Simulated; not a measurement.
## Y₂Ti₂O₇ — coordination and ¹⁷O quadrupole coupling

Cell: a computed structure from the Materials Project (it need not be an observed phase), atoms as given.

Space group Fd-3m:1 (No. 227); a = 10.1018 Å.

```csv
site,Wyckoff,site symmetry,x,y,z
Y,16d,.-3m,0.3750,0.3750,0.6250
Ti,16c,.-3m,0.3750,0.3750,0.1250
O9,8b,-43m,0.2500,0.2500,0.7500
O11,48f,2.mm,0.7500,0.5451,0.2500
```

One atom of each set is listed; the run and its k-mesh use a cell of 22 atoms with edges of 7.14, 7.14, 7.14 Å.

Level of theory: DFT, PBE, plane waves and PAW, scalar-relativistic, 420 eV cutoff, Γ-centred 4×4×4 k-points, Fermi–Dirac smearing 0.02 eV.

Q(¹⁷O) = -25.58 mb.

(1) Order the O environments from the weakest to the strongest quadrupole coupling.
A. O9: 4 Y at 2.19 Å
B. O11: 2 Ti at 1.96 Å, angle 131°; also 2 Y at 2.48 Å

Answers

(1) A (0 MHz, η = –), B (0.648 MHz, η = 0.75).

O9 sits on a cubic site, where every gradient vanishes. At O11 V_zz points along the bisector of its two bonds (within 1°).

Cost: the run behind this (22 atoms in its input) took 11 s on one thread of AMD EPYC 9R45 (Zen 5). The command was `dft run input.yaml --threads 1 --pin off --max-ram 2560MiB --backend cpu --events-out ev --progress --plain --runs-dir out`. The host was shared, and the program was a development build.
